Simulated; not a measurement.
SnO:

```xyz
4
Lattice="3.8137 0.0000 0.0000 0.0000 3.8137 0.0000 0.0000 0.0000 4.8869" Properties=species:S:1:pos:R:3 pbc="T T T"
Sn    1.9068    0.0000    3.7367
Sn    0.0000    1.9068    1.1503
O     0.0000    0.0000    0.0000
O     1.9068    1.9068    0.0000
```

The cell is a database's computed one.

| Property | Result |
| --- | --- |
| Program | unnamed code |
| Task | relaxation of cell and atoms |
| Functional | RPBE |
| Dispersion | D3(BJ) |
| Potentials or basis | built-in PAW |
| Cutoff | 420 eV (not typed: the program's choice for these potentials) |
| k mesh | 7 × 7 × 6 |
| Occupations | fermi-dirac, width 0.05 eV |
| Spin | no spin polarisation |

At the start: volume 17.77 Å³/atom.

Task: How do energy, volume and symmetry change on relaxing?

Result: It ends after 10 steps and the volume is 14.07 Å³/atom (-20.8 %); space group P4/nmm (No. 129, to 0.05 Å).

The path:
```tsv
step	energy change (eV)	largest force (eV/Å)	volume (Å³)
1	0.0000	0.3074	71.08
2	-0.3631	0.0507	64.02
3	-0.5443	0.9002	58.49
4	-0.6207	0.4738	55.50
5	-0.6329	0.0543	56.44
6	-0.6328	0.0082	56.51
7	-0.6172	0.0117	56.51
8	-0.6185	0.0039	56.21
9	-0.6184	0.0002	56.27
10	-0.6176	0.0003	56.27
```

Final structure:
```
Sn O
1.0
     3.66594    0.00000    0.00000
     0.00000    3.66594    0.00000
     0.00000    0.00000    4.18696
Sn O
2 2
Direct
  0.50000 0.00000 0.71887
  0.00000 0.50000 0.28113
  0.00000 0.00000 0.00000
  0.50000 0.50000 0.00000
```

Caveat: the volume moved by over 15 %; the plane-wave basis is chosen anew once the cell has moved, so the energies of steps on either side of that aren't comparable; the pressure holds a Pulay correction of +0.6 GPa for the finite cutoff; pairwise dispersion overbinds metals, which lowers pressure and volume; the PAW data sets come from PBE, with cores solved anew for the run's functional, which leaves a small shift of forces and pressure.

Cost: the RPBE+D3(BJ) cell relaxation behind this (4 atoms in its input) took 14 s (wall time) on 2 threads of Intel Xeon Platinum 8488C (Sapphire Rapids), with a peak memory of 0.45 GiB. The command was `dft run input.yaml --threads 2 --pin off --max-ram 5632MiB --backend cpu --events-out ev --progress --plain --runs-dir out`. The host was shared, so the time is rough. The program was a development build.
